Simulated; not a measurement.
Density of states of MgCu4Sn (F-43m, a = 7.084 Å, b = 7.084 Å, c = 7.084 Å, α = 90.00°, β = 90.00°, γ = 90.00°), in states per eV and primitive cell, averaged over bins of 0.5 eV. Level of theory: DFT PBE, scalar-relativistic, plane waves, PAW.

Cutoff 420 eV; k points 10×10×10 on the computed 6-atom cell (Γ-centred); Gaussian smearing, width 0.10 eV; no spin polarisation.

The cell is relaxed at this level. The states (both spins) are summed by tetrahedra on a 15×15×15 mesh at the self-consistent density. Energies are bin centres; the table starts no lower than −8 eV and ends at 6 eV, or lower where the solved bands end.

It is a metal at this level.

```csv
E − E_F (eV),total,Cu 3d,Sn 5p,Cu 4s,Mg 3s
-6.90,0.47,0.03,0.13,0.24,0.04
-6.40,1.97,0.22,0.54,0.93,0.09
-5.90,1.10,0.25,0.27,0.34,0.03
-5.40,1.66,0.48,0.39,0.53,0.12
-4.90,2.19,0.81,0.54,0.56,0.21
-4.40,5.45,3.61,0.87,0.71,0.18
-3.90,10.44,8.84,0.86,0.56,0.07
-3.40,16.47,15.62,0.33,0.28,0.04
-2.90,15.01,14.00,0.25,0.44,0.04
-2.40,20.39,19.67,0.18,0.36,0.01
-1.90,10.71,9.76,0.19,0.29,0.03
-1.40,4.09,2.78,0.39,0.41,0.20
-0.90,3.02,1.28,0.91,0.37,0.09
-0.40,2.75,0.78,1.02,0.37,0.09
0.10,0.81,0.19,0.26,0.13,0.09
0.60,1.22,0.16,0.17,0.22,0.19
1.10,2.17,0.25,0.38,0.52,0.18
1.60,1.62,0.16,0.26,0.40,0.11
2.10,1.87,0.14,0.28,0.46,0.16
2.60,1.73,0.11,0.27,0.44,0.11
3.10,2.13,0.12,0.31,0.61,0.15
3.60,2.36,0.11,0.31,0.62,0.18
4.10,2.11,0.07,0.29,0.44,0.13
4.60,2.16,0.06,0.26,0.42,0.15
5.10,2.10,0.05,0.26,0.41,0.14
5.60,2.78,0.05,0.36,0.58,0.24
```

The columns after the total are the main Löwdin projections on the occupied valence shells of the potentials; 1 other is left out. The rest of the total lies in those, in shells that are empty in the free atom, which aren't projected, and between the atoms.

Cost: 1 run of about 2.3 core-minutes, on Arm Neoverse V2 (shared hosts).